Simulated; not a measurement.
The system is AgPd.

```
CELL_PARAMETERS angstrom
1.41194 0.81519 4.63436
-1.41194 0.81519 4.63436
0.00000 -1.63037 4.63436
ATOMIC_POSITIONS crystal
Ag 0.00000 0.00000 0.00000
Pd 0.50000 0.50000 0.50000
```

The cell comes from a database or a generator and needn't be the stable form of this composition.

Base run:

* Program: an electronic-structure code
* Functional: PBEsol
* Potentials or basis: all-electron LAPW, scalar-relativistic
* Cutoff: 253 eV (chosen from the basis error)
* Basis error allowed: 0.001 eV/atom
* k mesh: 11 × 11 × 11
* Occupations: fermi-dirac, width 0.05 eV
* Spin: no spin polarisation

Its results: pressure -5.0 GPa.

Question: The run is repeated on the same cell with these changes: functional from PBEsol to LDA. What comes out?

Answer: Pressure -10.1 GPa.

LDA binds more tightly than PBEsol, so the same cell stands under less pressure.

Wall times with 2 atoms in the input: PBEsol band structure, 67 s; LDA band structure, 73 s. They ran on one thread of Intel Xeon at 2.7 GHz. Each time covers all that its run computed. The hosts were shared, and the program was a development build.
